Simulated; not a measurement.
Runs of the program on GaSe. It takes space group P6_3/mmc (No. 194, hexagonal). Conventional cell: a = 3.742 Å, b = 3.742 Å, c = 15.919 Å, α = 90.00°, β = 90.00°, γ = 120.00°. Around Se (site symmetry 3m) lie 3 Ga at 2.48 Å. Ga (site symmetry 3m) has 1 Ga at 2.32 Å and 3 Se at 2.48 Å as nearest neighbours.

```tsv
level	gap on the mesh (eV)	pressure (GPa)	largest force (eV/Å)
RPBE	1.36	(a)	1.26
revPBE	1.32	4.5	1.26
LDA	0.98	-1.8	1.23
BLYP	1.16	(b)	1.22
PBEsol	1.11	0.1	1.24
```

Alike in all rows: task band structure; potentials or basis built-in PAW; no spin polarisation; cell as given; k mesh 6 × 6 × 2; cutoff (eV) 420; smearing fermi-dirac 0.05 eV.

Q: Fill in the values left out.

A: (a) 5.0; (b) 6.3.

Caveats: the PAW data sets come from PBE, with cores solved anew for the run's functional, which leaves a small shift of forces and pressure; forces of over 1 eV/Å show positions far from the minimum, so gaps and moduli don't describe the material at rest; this functional lacks dispersion, which binds the layers, so the pressure and a relaxed spacing across them are unreliable (some runs).

A k mesh can miss the band edges, and the runs leave out spin-orbit coupling on Ga, Se.

Runs at the PBE level aren't shown here.

Wall-clock times with 8 atoms in the input: PBEsol band structure, 11 s; BLYP band structure, 11 s; RPBE band structure, 11 s; LDA band structure, 19 s; revPBE band structure, 20 s. They ran on 4 threads of Arm Neoverse V2. This isn't a like-for-like benchmark. The hosts were shared, and the program was a development build.
